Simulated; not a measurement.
# A run on Al$_{2}$Ru that went wrong

The input below was meant for crystalline Al$_{2}$Ru, with PBEsol, plane waves and PAW.

```yaml
crystal:
  lattice:
    - [0.0, 3.9898374997, 4.3915250777]
    - [2.3524746913, 0.0, 4.3915250777]
    - [2.3524746913, 3.9898374997, 0.0]
  atoms:
    - { symbol: Al, position: [0.07906103, 0.42093897, 0.07906103] }
    - { symbol: Al, position: [0.42093897, 0.07906103, 0.42093897] }
    - { symbol: Al, position: [0.17093897, 0.82906103, 0.17093897] }
    - { symbol: Al, position: [0.82906103, 0.17093897, 0.82906103] }
    - { symbol: Ru, position: [0.75, 0.75, 0.75] }
    - { symbol: Ru, position: [0.5, 0.5, 0.5] }
basis:
  ecutwfc: 420
kpoints:
  mp_grid: { grid: [10, 10, 10] }
hamiltonian:
  xc: pbesol
  hubbard: { sites: [{ species: Fe, l: d, u_eff: 4.0 }] }
scf:
  occupations: { method: gaussian, width: 0.01 }
output:
  forces: true
  stress: true
  eigenvalues: true
```

Command:

```bash
dft run input.yaml --threads 1 --pin off --max-ram 2560MiB --backend cpu --events-out ev --progress --plain --runs-dir out
```

The program printed:

```text
Error: inconsistent input (hamiltonian.hubbard.sites[].species, crystal.atoms): hamiltonian.hubbard: Fe is not a species of this cell
```

Question: Why did this happen?

Answer: The fault is a Hubbard U on a species that isn't in the cell. The entry names no atom of the cell. The cure is the entry removed.

Fix:

```diff
 hamiltonian:
-  hubbard: { sites: [{ species: Fe, l: d, u_eff: 4.0 }] }
```

With the mended input the run converges and gives a pressure of -0.53 GPa, a largest force of 0.015 eV/Å, a gap on the mesh of 0.08 eV.

The mended run took 25 s on 1 thread of Intel(R) Xeon(R) Processor @ 2.70GHz, on a shared host, peak memory 0.57 GiB.